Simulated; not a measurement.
CsSnBr3 (Pm-3m) from a database structure, relaxed with r2SCAN, was run under altered settings. All numbers are computed, without spin polarisation but where a row says otherwise.

```
Cs Sn Br
1.0
     5.84109    0.00000    0.00000
     0.00000    5.84109    0.00000
     0.00000    0.00000    5.84109
Cs Sn Br
1 1 3
Direct
  0.00000 0.00000 0.00000
  0.50000 0.50000 0.50000
  0.50000 0.00000 0.50000
  0.50000 0.50000 0.00000
  0.00000 0.50000 0.50000
```

The base run's other keys:
```yaml
kpoints:
  mp_grid: { grid: [4, 4, 4] }
hamiltonian:
  xc: r2scan
scf:
  occupations: { method: fixed }
  n_extra_bands: 5
```

It takes 7 iterations with 5041 plane waves at 500 eV and 10 k points, and leaves a mean stress of +0.02 GPa. The gap over this mesh is 0.680 eV. It ran on 4 threads of Arm Neoverse N1 (shared host).

Outcomes, with energy and stress as changes against the base:
```
                                 setting            outcome  ΔF (meV/atom)  Δ mean stress (GPa)  gap on the mesh (eV)  iterations  wall time
                      basis.ecutwfc: 500          converged            0.0                 0.00                 0.680           7      5.6 s
    scf.convergence.dr2_threshold: 1e-12          converged            0.0                 0.00                 0.680          10      6.1 s
                      basis.ecutwfc: 250  converged, warned           +223                +0.07                 0.744           7      2.4 s
      scf.occupations: fermi_dirac 0.001          converged            0.0                 0.00                 0.680           7      5.5 s
scf.occupations: methfessel_paxton 0.001          converged            0.0                 0.00                 0.680           7      5.6 s
                  basis.ecutrho_ratio: 8          converged            0.0                 0.00                 0.680           7      7.8 s
                    scf.mixing.beta: 1.0          converged            0.0                 0.00                 0.680           7      5.5 s
             scf.eigensolver.kind: dense            refused              –                    –                     –           –     0.51 s
                     scf.mixing.ndim: 30          converged            0.0                 0.00                 0.680           6      5.1 s
                    scf.n_extra_bands: 1          converged            0.0                 0.00                 0.680           7        5 s
          crystal.symmetry.detect: false          converged            0.0                 0.00                 0.680           7       22 s
                    scf.mixing.beta: 5.0            refused              –                    –                     –           –     0.03 s
                         scf.n_bands: 12            refused              –                    –                     –           –     0.03 s
```
A dash marks a value that wasn't obtained or can't be compared. Stress is positive in compression. The base took 5.4 s.

- basis.ecutwfc: 250. 1791 plane waves in place of 5041. The free energy moves by +223 meV an atom, the mean stress by +0.07 GPa and the gap on the mesh by +0.064 eV (to 0.744). The basis is too small: these are errors of the cutoff. Warned: cutoff below recommended.
- scf.eigensolver.kind: dense. It is rejected at once. Error: memory limit exceeded: the `scf loop` phase needs 12.46 GiB against the run's memory maximum of 4.50 GiB; largest carriers: dense eigenproblem work in flight 7.87 GiB, dense eigenproblem matrices 3.82 GiB, unmodelled-tail allowance 0.36 GiB, ion tables 0.16 GiB, projector tables 0.09 GiB […]
- scf.mixing.beta: 5.0. It is rejected at once. Error: invalid value for `scf.mixing.beta`: must be finite and in (0, 1]; got 5
- scf.n_bands: 12. The input is refused before any iteration. Error: YAML parse error: line 19 column 3: unknown field `n_bands`, expected one of max_iter, algorithm, n_extra_bands, self_checks, convergence, lower_state_search, omitted_lower_state_checks, lower_solution_reach, mixing, occupations, eigensolver, initial_density, exx

Within 1 meV an atom, 0.1 GPa and 0.005 eV of the base stay: basis.ecutwfc: 500; scf.convergence.dr2_threshold: 1e-12; scf.occupations: fermi_dirac 0.001; scf.occupations: methfessel_paxton 0.001; basis.ecutrho_ratio: 8; scf.mixing.beta: 1.0; scf.mixing.ndim: 30; scf.n_extra_bands: 1; crystal.symmetry.detect: false.

No spin-orbit coupling is included; it can move band edges with weight on the heavy atoms by tenths of an eV.
